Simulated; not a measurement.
## Strain response of KCdF3

Method: DFT PBE, scalar-relativistic, plane waves, PAW. Run with 420 eV cutoff, 6×6×6 k-mesh, Gaussian smearing of 0.02 eV, no spin polarisation.

The relaxed crystal:

```
K Cd F
1.0
     4.45912    0.00000    0.00000
     0.00000    4.45912    0.00000
     0.00000    0.00000    4.45912
K Cd F
1 1 3
Cartesian
  0.0000 0.0000 0.0000
  2.2296 2.2296 2.2296
  0.0000 2.2296 2.2296
  2.2296 0.0000 2.2296
  2.2296 2.2296 0.0000
```

Deformation: c alone is stretched, the rest of the cell is held and the atoms relax, all within the symmetry that the strain leaves. Energies are extrapolated to zero smearing. Gaps are Kohn–Sham gaps over the whole zone.

```
strain (%)  ΔE (meV/atom) a (Å) b (Å) c (Å) gap (eV)
      -6.0           26.6  4.459  4.459  4.192      2.94
      -4.0           11.0  4.459  4.459  4.281      3.00
      -2.0            2.7  4.459  4.459  4.370      3.05
      +0.0            0.0  4.459  4.459  4.459      3.09
      +2.0            2.0  4.459  4.459  4.548      3.03
      +4.0            7.7  4.459  4.459  4.637      2.97
      +6.0           16.3  4.459  4.459  4.727      2.92
```

Problem. What stiffness (1/V) d²E/dε² at zero strain does a cubic fit over all points give?

Solution. A cubic fit gives (1/V) d²E/dε² = 108 GPa at zero strain (the elastic constant along c at held a and b).

Problem. How fast does the gap move with strain on either side?

Solution. 19 meV per percent on the compressed side and -31 meV per percent on the stretched side; it is indirect at -2.0 %, indirect at zero and indirect at +2.0 %.

Symmetry holds off the tilts and polar distortions that many cubic perovskites undergo.

Cost: 14 of the runs behind this (inputs of 5 atoms) took 4.7 to 22 s of wall time each (median 8.6 s), on one thread of Intel Xeon Platinum 8259CL (Skylake/Cascade Lake). Launch command: `dft run input.yaml --threads 1 --pin off --max-ram 2560MiB --backend cpu --events-out ev --progress --plain --runs-dir out`. The hosts were shared, so the times are rough. The program was a development build.
